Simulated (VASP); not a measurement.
Runs of VASP 6.6.1 on YNi2P2. The structure is tetragonal, space group I4/mmm (No. 139). The conventional cell has a = 3.859 Å, b = 3.859 Å, c = 9.332 Å, α = 90.00°, β = 90.00°, γ = 90.00°. Y (site symmetry 4/mmm) has 8 P at 2.97 Å and 8 Ni at 3.03 Å as nearest neighbours. Ni (site symmetry -4m2) is surrounded by 4 P at 2.25 Å. Around P (site symmetry 4mm) lie 4 Ni at 2.25 Å and 1 P at 2.33 Å. 

```tsv
level	U	smearing	other keys	gap on the mesh (eV)	pressure (GPa)	moment (μB)	largest force (eV/Å)
PBE+U	Ni d U = 4 eV, Y d U = 4 eV	fermi-dirac 0.05 eV	-	none	(c)	0.00	0.17
PBE+U	Ni d U = 2 eV, Y d U = 2 eV	fermi-dirac 0.05 eV	-	none	3.9	0.00	(b)
PBE+U	Ni d U = 5 eV, Y d U = 5 eV	fermi-dirac 0.05 eV	-	none	4.7	0.00	0.30
PBE+U	Ni d U = 6 eV, Y d U = 6 eV	fermi-dirac 0.05 eV	-	none	4.9	0.00	(a)
PBE+U	Ni d U = 8 eV, Y d U = 8 eV	fermi-dirac 0.05 eV	-	none	4.9	0.00	0.71
PBE	-	fermi-dirac 0.05 eV	-	none	3.3	0.00	0.35
PBE+U	Ni d U = 3 eV, Y d U = 3 eV	fermi-dirac 0.05 eV	-	none	4.2	0.00	0.04
PBE	-	methfessel-paxton 0.01 eV	ISMEAR = 1; SIGMA = 0.01; ALGO = Normal	none	3.3	0.01	0.36
```

Alike in all rows: task single point; potentials or basis VASP PAW PBE potentials, release 64 (Y_sv, Ni, P); spin collinear, ferromagnetic start; cell as given; k mesh 7 × 7 × 7; cutoff (eV) 520.

Problem. Fill in the values left out.

Solution. (a) 0.43; (b) 0.09; (c) 4.5.

Caveats: the cell's inner coordinates are idealised or old, which leaves forces on the atoms; the U is typed as a test and isn't derived for this compound (some runs).

A k mesh can miss the band edges, and the runs leave out spin-orbit coupling on Y.

A gap of «none» marks a metal or a gap under the smearing width.

Wall times with 5 atoms in the input: PBE+U single point (6 runs), 3.3 to 3.5 min each; PBE single point (2 runs), 3.8 min each. They ran on one MPI rank of Intel Xeon Platinum 8259CL (Skylake/Cascade Lake). Launch command: `mpirun -np 1 vasp_std > vasp.out`. This isn't a like-for-like benchmark. The hosts were shared with other jobs.
